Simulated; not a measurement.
# NaHF2: properties at the relaxed cell

One table from this session's results is given with a row withheld; the runs are named, their logs left out.

Computed with an electronic-structure code (DFT PBE+D3(BJ), scalar-relativistic, plane waves, PAW, unless a step's input says otherwise).

## The system as given

It takes space group R-3m (No. 166, trigonal). Conventional cell: a = 3.474 Å, b = 3.474 Å, c = 13.827 Å, α = 90.00°, β = 90.00°, γ = 120.00°. Na (site symmetry -3m) is surrounded by 6 F at 2.32 Å. Around H (site symmetry -3m) lie 2 F at 1.14 Å. F (site symmetry 3m) is surrounded by 1 H at 1.14 Å.

Coordinates:

```xyz
4
Lattice="1.7368 1.0027 4.6089 -1.7368 1.0027 4.6089 0.0000 -2.0054 4.6089" Properties=species:S:1:pos:R:3 pbc="T T T"
Na    0.0000    0.0000    0.0000
H     0.0000    0.0000    6.9133
F     0.0000    0.0000    5.7697
F     0.0000    0.0000    8.0570
```

This cell was relaxed beforehand with the same method: volume 12.04 Å³/atom, gap on the mesh 6.94 eV.

The first run:

File input.yaml:

```yaml
crystal:
  lattice:
    - [1.7192206367, 0.9925924974, 4.5623226564]
    - [-1.7192206367, 0.9925924974, 4.5623226564]
    - [0.0, -1.9851849948, 4.5623226564]
  atoms:
    - { symbol: Na, position: [0.0, 0.0, 0.0] }
    - { symbol: H, position: [0.5, 0.5, 0.5] }
    - { symbol: F, position: [0.417285482, 0.417285482, 0.417285482] }
    - { symbol: F, position: [0.582714518, 0.582714518, 0.582714518] }
basis:
  ecutwfc: 420
kpoints:
  mp_grid: { grid: [9, 9, 9] }
hamiltonian:
  xc: pbe
  dispersion: d3bj
scf:
  occupations: { method: gaussian, width: 0.02 }
output:
  forces: true
  stress: true
  eigenvalues: true
relax:
  adjacent_minimum: "off"
  f_tol: 0.01
  max_steps: 30
  cell: { stress_tol: 0.1, fix: [volume] }
```

Started as:

```sh
$ dft run input.yaml --threads 1 --pin off --max-ram 2560MiB --backend cpu --events-out ev --progress --plain --runs-dir out
```

Steps of the session up to this table: Volume × 0.97; Volume × 1.03; Point at V/V0 = 0.94; The cell scaled to 1.06 of its volume; Point at V/V0 = 0.91; The cell scaled to 1.10 of its volume; Volume × 0.88.

One table of the session follows, with a row left open; its other results are not shown here.

It belongs to the step «Fit of the equation of state». 

```
volume (Å³/atom)  energy above the lowest point (meV/atom)  pressure (GPa)  gap on the mesh (eV)
          10.595                                      21.7            5.33                  7.41
          10.956                                      11.6            3.68                  7.28
          11.317                                       4.9            2.26                  7.16
          11.678                                         ?               ?                     ?
          12.039                                       0.0            0.03                  6.94
          12.401                                       0.9           -0.85                  6.84
          12.762                                       3.7           -1.58                  6.74
          13.243                                       9.7           -2.39                  6.62
```

Q: Estimate the row for volume (Å³/atom) = 11.678 from the others.

Worked estimate for «energy above the lowest point (meV/atom)». A straight line through the neighbours (11.317, 4.9) and (12.039, 0.0) gives 4.9 + (0.0 − 4.9) × (11.678 − 11.317) / (12.039 − 11.317) = 2.4; a parabola fitted to 4 rows on both sides gives 1.2.

As computed: energy above the lowest point (meV/atom): 1.2; pressure (GPa): 1.05; gap on the mesh (eV): 7.05. In «energy above the lowest point (meV/atom)» the line misses by +1.2 and the parabola by 0.0.

To keep in mind: Absorption along z passes 10⁴ cm⁻¹ at 7.2 eV, beside a least direct gap of 7.11 eV on the SCF mesh; the indirect gap of 6.94 eV gives no absorption without phonons.

Timing: 9 of the runs behind this (inputs of 4 atoms) took 22 to 97 s of wall time each (median 37 s), on one thread of Arm Neoverse N1. Of these: PBE+D3(BJ) fixed-volume relaxation (7 runs), 22 to 41 s each; PBE+D3(BJ) cell relaxation, 37 s. This isn't a like-for-like benchmark. The hosts were shared with other jobs. The program was a development build.
